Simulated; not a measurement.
# Calculated field gradients at the nuclei for NbN

The cell is a COD entry whose atoms were relaxed with PBE, the cell held.

```xyz
4
Lattice="2.9670 0.0000 0.0000 -1.4835 2.5695 0.0000 0.0000 0.0000 5.5380" Properties=species:S:1:pos:R:3 pbc="T T T"
Nb    0.0000    1.7130    1.3845
Nb    1.4835    0.8565    4.1535
N     0.0000    0.0000    0.0000
N     0.0000    0.0000    2.7690
```

Sites (sets of like atoms) are named by element and the number of their first atom in this list.

Method: Kohn–Sham DFT, PBEsol, plane waves and PAW, scalar-relativistic, collinear spin, 420 eV cutoff, Γ-centred 18×18×9 k-points, Fermi–Dirac smearing 0.05 eV. Start moments as typed (μB): 2 on each Nb, none on the rest.

C_Q = eQV_zz/h, which is 24.18 MHz for Q = 1 b and V_zz = 10²¹ V/m²; η = (V_xx − V_yy)/V_zz. ν_Q = 3|C_Q|/[2I(2I − 1)].

⁹³Nb: I = 9/2, Q = -320.0 mb; ¹⁴N: I = 1, Q = 20.44 mb. Q values from Pyykkö, Mol. Phys. 116, 1328 (2018).

(1) What field gradients does the calculation give at each kind of site?

Results:

(1) 

```csv
site,atoms (order as listed),first shell,C_Q (MHz),η,ν_Q (MHz)
Nb,"1, 2",6 N at 2.20 Å,-30.5,0.00,1.27
N,"3, 4",6 Nb at 2.20 Å,-0.399,0.00,0.599
```

An axis of threefold or higher order runs through Nb and N, so V_zz lies along it and η is zero.

At this cell the principal stresses reach 5 GPa in size with PBEsol, which can matter for small gradients. With no gap above 0.1 eV, as in a metal, the gradients can converge slowly in k. Without spin–orbit coupling (the program notes it for Nb) the gradients can shift by some per cent, and by up to a factor of two, as the program warns. The start moments die out, and the run ends without spin.

The run behind this (4 atoms in its input) took 15 s on one thread of AMD EPYC 9R14 (Zen 4), with a peak memory of 0.63 GiB. The command was `dft run input.yaml --threads 1 --pin off --max-ram 3072MiB --backend cpu --events-out ev --progress --plain --runs-dir out`. The host was shared with other jobs. The program was a development build.
